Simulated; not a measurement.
## ZrS2: the effect of functional

Crystal: ZrS2.

```
Zr S
1.0
     3.73996    0.00000    0.00000
    -1.86998    3.23890    0.00000
     0.00000    0.00000    6.12057
Zr S
1 2
Cartesian
  0.0000 0.0000 0.0000
  0.0000 2.1593 1.4561
  1.8700 1.0796 4.6644
```

The cell is a database's computed one.

The cell isn't the ideal one: volume scaled by 1.04.

Alike in all runs:

| Property | Result |
| --- | --- |
| Program | unnamed code |
| Task | single point |
| Potentials or basis | all-electron LAPW, scalar-relativistic |
| Basis error allowed | 0.002 eV/atom |
| k mesh | 8 × 8 × 5 |
| Occupations | fermi-dirac, width 0.05 eV |
| Spin | no spin polarisation |

| functional | cutoff | gap on the mesh (eV) | pressure (GPa) | largest force (eV/Å) |
| --- | --- | --- | --- | --- |
| LDA | 195 eV (chosen from the basis error) | ? | ? | ? |
| PBEsol | 196 eV (chosen from the basis error) | 1.00 | -5.5 | 0.57 |
| r2SCAN | 196 eV (chosen from the basis error) | 1.38 | -3.4 | 0.46 |

**Question.** What does the run with functional LDA give?

**Answer.** gap on the mesh 0.95 eV; pressure -7.4 GPa; largest force 0.71 eV/Å.

Caveats: an odd mesh through Γ misses points on the zone boundary, where band edges often lie; this functional lacks dispersion, which binds the layers, so the pressure and a relaxed spacing across them are unreliable (some runs).

Wall times with 3 atoms in the input: LDA single point, 8 s; PBEsol single point, 8.9 s; r2SCAN single point, 11 s. They ran on 2 threads of Arm Neoverse V1. Launch command: `dft run input.yaml --threads 2 --pin off --max-ram 6144MiB --backend cpu --events-out ev --progress --plain --runs-dir out`. Each time covers all that its run computed. The hosts were shared, and the program was a development build.
